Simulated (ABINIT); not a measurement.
Runs of ABINIT 10.8.3 (patched build) on Fe. The structure is cubic, space group Im-3m (No. 229). The conventional cell has a = 2.886 Å, b = 2.886 Å, c = 2.886 Å, α = 90.00°, β = 90.00°, γ = 90.00°. Around Fe (site symmetry m-3m) lie 8 Fe at 2.50 Å. 

| task | level | potentials or basis | k mesh | cutoff (eV) | fine-grid cutoff | mesh quality | gap on the mesh (eV) | moment (μB) |
| --- | --- | --- | --- | --- | --- | --- | --- | --- |
| single point | r2SCAN | JTH PAW PBE v2.0 | 10 × 10 × 10 | 544 | 1088.46 eV | not flagged | none | 2.73 |
| band structure | BP86 | JTH PAW PBE v2.0 | 13 × 13 × 13 | 463 | 925.187 eV | not flagged | none | (c) |
| band structure | HCTH407 | JTH PAW PBE v2.0 | 13 × 13 × 13 | 463 | 925.187 eV | not flagged | none | 2.64 |
| single point | PBE | JTH PAW PBE v2.0 | 17 × 17 × 17 | 463 | 925.187 eV | not flagged | none | (a) |
| band structure | LDA-PZ | JTH PAW LDA v2.0 | 13 × 13 × 13 | 463 | 925.187 eV | not flagged | none | 2.15 |
| single point | LDA | JTH PAW LDA v2.0 | 8 × 8 × 8 | 463 | 925.187 eV | coarse | none | (b) |
| single point | PBEsol | JTH PAW PBE v2.0 | 5 × 5 × 5 | 463 | 925.187 eV | coarse | none | 2.08 |
| band structure | WC | JTH PAW PBE v2.0 | 13 × 13 × 13 | 463 | 925.187 eV | not flagged | none | 2.21 |
| band structure | PBE | JTH PAW PBE v2.0 | 13 × 13 × 13 | 463 | 925.187 eV | not flagged | none | 2.25 |
| single point | r2SCAN | JTH PAW PBE v2.0 | 5 × 5 × 5 | 544 | 1088.46 eV | coarse | none | 2.88 |
| single point | PBEsol | JTH PAW PBE v2.0 | 10 × 10 × 10 | 463 | 925.187 eV | not flagged | none | 2.17 |
| band structure | LDA | JTH PAW LDA v2.0 | 13 × 13 × 13 | 463 | 925.187 eV | not flagged | none | 2.20 |

Alike in all rows: spin collinear, ferromagnetic start; cell as given; smearing fermi-dirac 0.05 eV.

Task: Fill in the values left out.

Result: (a) 2.27; (b) 2.34; (c) 2.18.

Caveats: some runs use coarse meshes.

A gap of «none» marks a metal or a gap under the smearing width.

Run times: 12 timed runs behind this needed 6.7 to 62 s of wall time each (median 24 s), on one thread of Arm Neoverse V2. Of these: LDA single point, 6.7 s; LDA-PZ band structure, 21 s; WC band structure, 24 s; LDA band structure, 27 s; BP86 band structure, 35 s; r2SCAN single point (2 runs), 23 to 62 s each. Launch command: `abinit run.abi > log 2>&1`. The times give a sense of scale, and aren't a controlled comparison. The hosts were shared, so the times are rough.
